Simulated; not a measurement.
# MgTe: a bulk modulus from differences

It was relaxed at this level from a Materials Project cell.

Theory: DFT PBE, scalar-relativistic, plane waves, PAW. The final run on the 2-atom cell used 420 eV, a Γ-centred 10×10×10 mesh, 0.02 eV smearing and no spin polarisation.

```cif
data_structure
_symmetry_space_group_name_H-M 'P 1'
_symmetry_Int_Tables_number 1
_cell_length_a 4.2251
_cell_length_b 4.2251
_cell_length_c 4.2251
_cell_angle_alpha 60.000
_cell_angle_beta 60.000
_cell_angle_gamma 60.000
_cell_volume 53.33
loop_
_atom_site_label
_atom_site_type_symbol
_atom_site_fract_x
_atom_site_fract_y
_atom_site_fract_z
_atom_site_occupancy
Mg1 Mg 0.00000 0.00000 0.00000 1
Te1 Te 0.50000 0.50000 0.50000 1
```

The cell was set to several volumes, with shape and atoms relaxed at each where symmetry leaves them free. Pressure is positive in compression, and energies count from the lowest row.

```tsv
row	V (Å³/atom)	P (GPa)	ΔE (meV/atom)	gap on mesh (eV)
1	23.467	7.72	68.9	0.52
2	24.267	5.31	36.6	0.50
3	25.067	?	?	?
4	25.867	1.49	3.6	0.47
5	26.667	-0.01	0.0	0.45
6	27.467	-1.29	3.3	0.43
7	28.267	-2.38	12.5	0.41
8	29.334	-3.60	32.6	0.38
```

Q: Find B = −V·ΔP/ΔV from rows 4 and 6 and from rows 1 and 2, and from the two its slope B′ and its value B0 at zero pressure.

A: Rows 4 and 6 give −(25.867 + 27.467)/2 × (-1.29 − (1.49))/(27.467 − 25.867) = 46.3 GPa at a mean pressure of 0.10 GPa. Rows 1 and 2 give −(23.467 + 24.267)/2 × (5.31 − (7.72))/(24.267 − 23.467) = 71.9 GPa at a mean pressure of 6.51 GPa. So B′ = (71.9 − 46.3)/(6.51 − (0.10)) = 3.99 and B0 = 46.3 − 3.99 × (0.10) = 45.9 GPa. A third-order Birch–Murnaghan fit to all the energies gives B0 = 46.1 GPa and B′ = 4.2.

Q: Estimate the pressure and energy of row 3.

A: From row 5, V0 = 26.667 × (1 + (-0.01)/45.9) = 26.661 Å³/atom. Murnaghan's form P = (B0/B′)·[(V0/V)^B′ − 1] gives (45.9/3.99) × [(26.661/25.067)^3.99 − 1] = 3.21 GPa; the computed pressure is 3.25 GPa, so the estimate is off by -0.04 GPa. The work of compression from row 4, with the mean of the two pressures, gives ΔE = 3.6 + (3.21 + 1.49)/2 × (25.867 − 25.067)/160.2 × 1000 = 15.3 meV/atom (1 eV/Å³ = 160.2 GPa); the computed value is 15.3 meV/atom.

Q: Fit the gap against pressure through the other rows and estimate it at the computed pressure of row 3.

A: Over the 7 rows the mean pressure is 1.0343 GPa and the mean gap is 0.451 eV. The sums of products of deviations are S_xx = 102.8 and S_xy = 1.198, so the slope is 1.198/102.8 = 0.01165 (r = 0.98, rms misfit 0.01 eV). At 3.25 GPa the line gives 0.451 + (0.01165) × (3.25 − 1.0343) = 0.48 eV. The computed value is 0.48 eV, so the line is off by 0.00 eV, no more than the largest miss among the fitted rows (0.02 eV).

Spin–orbit coupling, which can matter for Te, is left out. Kohn–Sham gaps at this level usually fall short of measured ones. The missing spin–orbit coupling can work the other way here. All volumes keep the k mesh of the relaxed cell. Symmetry constrained the relaxation, so the result can be a saddle point. Another cell of MgTe relaxed alike, in P6_3mc (a cell as deposited in COD), lies 65 meV/atom lower, so this cell isn't the stable form at this level.

Wall times, where recorded: PBE single point (7 runs, 2 atoms), 1.1 to 1.5 s each; PBE cell relaxation (2 runs, 2 to 4 atoms), 6.9 to 8.5 s each. They ran on one thread of Intel Xeon 6975P-C (Granite Rapids). Launch command: `dft run input.yaml --threads 1 --pin off --max-ram 2560MiB --backend cpu --events-out ev --progress --plain --runs-dir out`. This isn't a like-for-like benchmark. The hosts were shared, so the times are rough. The program was a development build.
